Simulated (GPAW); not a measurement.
The system is TiC.

```
Ti C
1.0
     0.00000    2.16572    2.16572
     2.16572    0.00000    2.16572
     2.16572    2.16572    0.00000
Ti C
1 1
Direct
  0.00000 0.00000 0.00000
  0.50000 0.50000 0.50000
```

The cell is a database's computed one.

* Program: GPAW 26.7.0
* Task: relaxation of cell and atoms
* Functional: RPBE
* Potentials or basis: the program's PAW data sets (release 1.2.1) made for this functional
* Cutoff: 800 eV
* Basis: pw
* k mesh: 11 × 11 × 11
* Occupations: fermi-dirac, width 0.05 eV
* Spin: no spin polarisation

At the start: pressure 5.6 GPa; volume 10.16 Å³/atom.

Task: How do energy, volume and symmetry change on relaxing?

Result: Over 3 steps the energy falls by 4.7 meV/atom and the volume is 10.38 Å³/atom (+2.2 %); space group Fm-3m (No. 225, to 0.05 Å).

Step by step:
| step | energy change (eV) | largest force (eV/Å) | pressure (GPa) | volume (Å³) |
| --- | --- | --- | --- | --- |
| 1 | 0.0000 | 0.0000 | 5.61 | 20.32 |
| 2 | -0.0050 | 0.0000 | 3.64 | 20.47 |
| 3 | -0.0094 | 0.0000 | 0.08 | 20.77 |

Final structure:
```
Ti C
1.0
     0.00000    2.18164    2.18164
     2.18164    0.00000    2.18164
     2.18164    2.18164    0.00000
Ti C
1 1
Direct
  0.00000 0.00000 0.00000
  0.50000 0.50000 0.50000
```

Caveat: the real-space grid changes only in steps as the cell moves.

The RPBE cell relaxation behind this (2 atoms in its input) needed 67 s on one thread of Arm Neoverse V1. The host was shared with other jobs, which can slow a run.
